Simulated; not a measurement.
TlI:

```
Tl I
1.0
     4.19800    0.00000    0.00000
     0.00000    4.19800    0.00000
     0.00000    0.00000    4.19800
Tl I
1 1
Cartesian
  0.0000 0.0000 0.0000
  2.0990 2.0990 2.0990
```

Base run:

* Program: an electronic-structure code
* Functional: PBEsol
* Potentials or basis: all-electron LAPW, scalar-relativistic
* Cutoff: 128 eV
* Density cutoff: 510 eV
* Basis error allowed: 0.001 eV/atom
* k mesh: 6 × 6 × 6
* Occupations: fermi-dirac, width 0.05 eV
* Spin: no spin polarisation

Its results: band gap on the k mesh 1.52 eV, indirect (least direct gap 1.86 eV); pressure -0.9 GPa.

Problem. After a change of settings the same cell gave: band gap on the k mesh 1.96 eV, indirect (least direct gap 2.41 eV); pressure 0.7 GPa. Which change was it?
A. functional from PBEsol to r2SCAN
B. potentials or basis from all-electron LAPW, scalar-relativistic to all-electron PAW datasets made for the crystal
C. potentials or basis from all-electron LAPW, scalar-relativistic to all-electron PAW datasets made for the crystal; k mesh from 6 × 6 × 6 to 4 × 4 × 4
D. functional from PBEsol to LDA

Solution. A.

r2SCAN gives the wider gap, since meta-GGAs in the generalised Kohn-Sham scheme recover part of the derivative discontinuity.

Caveats: spin-orbit coupling is left out, which as a rule narrows the gap of such compounds by several tenths of an eV.

Not every run made on this cell is shown here.

Wall times with 2 atoms in the input: PBEsol single point, 4.6 s on 2 threads; PBEsol band structure (5 runs), 6.2 to 12 s each on one thread; LDA band structure, 15 s on one thread; r2SCAN band structure, 20 s on one thread. They ran on various Arm Neoverse and Intel Xeon processors. This isn't a like-for-like benchmark. The hosts were shared, and the program was a development build.
